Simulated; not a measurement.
This script for a small convex hull of the Cd-Au system with the program's Python interface holds a mistake.

`hull_cdau.py`:
```python
"""Convex hull of a few Cd-Au phases, after relaxing atoms and volume at fixed cell shape."""

from collections import Counter
import warnings

import dft as az
from ase import Atoms
import numpy as np

SETTINGS = {
    "functional": "r2scan",
    "kspacing": 0.15,
    "smearing": "fermi_dirac",
    "width_ev": 0.05,
}


def run_phase(name, crystal):
    calc = (
        crystal.calculation()
        .functional(SETTINGS["functional"])
        .basis(20 * az.Ha)
        .kpoints(spacing=SETTINGS["kspacing"])
        .occupations(SETTINGS["smearing"], width=SETTINGS["width_ev"])
    )
    if name in {"Cd", "Au"}:
        calc = calc.functional("lda")
    calc = calc.relax(force_tolerance=0.02, max_steps=30, fix_cell=["shape"])
    return calc.run(threads=1, backend="cpu")


def counts(outcome):
    return Counter(site.symbol for site in outcome.lattice.sites)

def formation_energy(outcome, mu):
    n = counts(outcome)
    return (outcome.report["energy_sigma0_ev"] - sum(k * mu[element] for element, k in n.items())) / sum(n.values())


def main() -> None:
    warnings.simplefilter("ignore", az.DeckWarning)

    phases = {}
    cdau_pm_3m = (
        az.Lattice.cubic(3.32)
        .space_group(221)
        .atom("Cd", (0.5, 0.5, 0.5))
        .atom("Au", (0.0, 0.0, 0.0))
    )
    phases["CdAu Pm-3m"] = cdau_pm_3m
    cdau_p_6m2 = (
        az.Lattice.from_parameters(3.090332, 3.090332, 4.601282, alpha=90, beta=90, gamma=120)
        .space_group(187)
        .atom("Cd", (0.0, 0.0, 0.0))
        .atom("Au", (1 / 3, 2 / 3, 0.5))
    )
    phases["CdAu P-6m2"] = cdau_p_6m2
    cd = (
        az.Lattice.from_parameters(2.97887, 2.97887, 5.61765, alpha=90, beta=90, gamma=120)
        .space_group(194)
        .atom("Cd", (1 / 3, 2 / 3, 0.25))
    )
    phases["Cd"] = cd
    atoms = Atoms(
        ["Au"],
        scaled_positions=[
            (0.0, 0.0, 0.0),
        ],
        cell=[
            (0.0, 2.035, 2.035),
            (2.035, 0.0, 2.035),
            (2.035, 2.035, 0.0),
        ],
        pbc=True,
    )
    au = az.Crystal.from_ase(atoms)
    phases["Au"] = au

    done = {}
    for name, crystal in phases.items():
        done[name] = run_phase(name, crystal)
        print(f"{name}: {done[name].report['energy_sigma0_ev']:.4f} eV, {len(done[name].lattice.sites)} atoms")

    # energy of one atom in its reference phase
    references = {"Cd": "Cd", "Au": "Au"}
    mu = {element: done[name].report["energy_sigma0_ev"] / len(done[name].lattice.sites) for element, name in references.items()}
    points = sorted((counts(o)["Au"] / len(o.lattice.sites), formation_energy(o, mu), name) for name, o in done.items())

    # lower hull by a monotone chain
    hull = []
    for x, e, _ in points:
        while len(hull) > 1 and (hull[-1][0] - hull[-2][0]) * (e - hull[-2][1]) - (hull[-1][1] - hull[-2][1]) * (x - hull[-2][0]) <= 0:
            hull.pop()
        hull.append((x, e))
    rows = [(name, x, e, e - np.interp(x, *zip(*hull))) for x, e, name in points]
    print("     phase       x(Au)  E_form (eV/atom)  above hull (eV/atom)")
    for row in rows:
        print(f"{str(row[0]):>10}  {row[1]:10.3f}  {row[2]:16.4f}  {row[3]:20.4f}")
    print("on the hull of these phases:", ", ".join(row[0] for row in rows if row[3] < 1e-6))


if __name__ == "__main__":
    main()
```

```console
$ python hull_cdau.py
CdAu Pm-3m: -21432.1022 eV, 2 atoms
CdAu P-6m2: -21431.9552 eV, 2 atoms
Cd: -16235.7677 eV, 2 atoms
Au: -12864.9553 eV, 1 atoms
     phase       x(Au)  E_form (eV/atom)  above hull (eV/atom)
        Cd       0.000            0.0000                0.0000
CdAu Pm-3m       0.500         -224.6315                0.0000
CdAu P-6m2       0.500         -224.5580                0.0735
        Au       1.000            0.0000                0.0000
on the hull of these phases: Cd, CdAu Pm-3m, Au
```

No error stopped it. What is wrong with the input all the same?

The fault: the reference phases are run under another functional than the compound. The correction:

```diff
--- before
+++ after
@@ -25,4 +25,2 @@
     )
-    if name in {"Cd", "Au"}:
-        calc = calc.functional("lda")
     calc = calc.relax(force_tolerance=0.02, max_steps=30, fix_cell=["shape"])
```

The mended script runs so:

```console
$ python hull_cdau.py
CdAu Pm-3m: -21432.1022 eV, 2 atoms
CdAu P-6m2: -21431.9552 eV, 2 atoms
Cd: -16536.3538 eV, 2 atoms
Au: -13163.5099 eV, 1 atoms
     phase       x(Au)  E_form (eV/atom)  above hull (eV/atom)
        Cd       0.000            0.0000                0.0000
CdAu Pm-3m       0.500           -0.2077                0.0000
CdAu P-6m2       0.500           -0.1342                0.0735
        Au       1.000            0.0000                0.0000
on the hull of these phases: Cd, CdAu Pm-3m, Au
```

Notes:
- Total energies depend on the potentials; only differences at equal settings carry meaning.
- Atoms and volume are relaxed with the cell's shape held, which in cells of lower than cubic symmetry can hide stresses and shift volumes.
- This is a high-temperature or high-pressure form, not the ambient phase.
- Spin-orbit coupling, which matters for elements this heavy, is left out.
- The cells come from databases of deposited and of computed structures, and not all need be stable phases.
- Differences under 10 to 15 meV an atom lie within the error of mesh and functional, so such verdicts may flip; only the cells listed enter the hull.
- Run time: 4.4 min on 1 thread of Arm Neoverse V1 (shared host), peak memory 0.69 GiB.
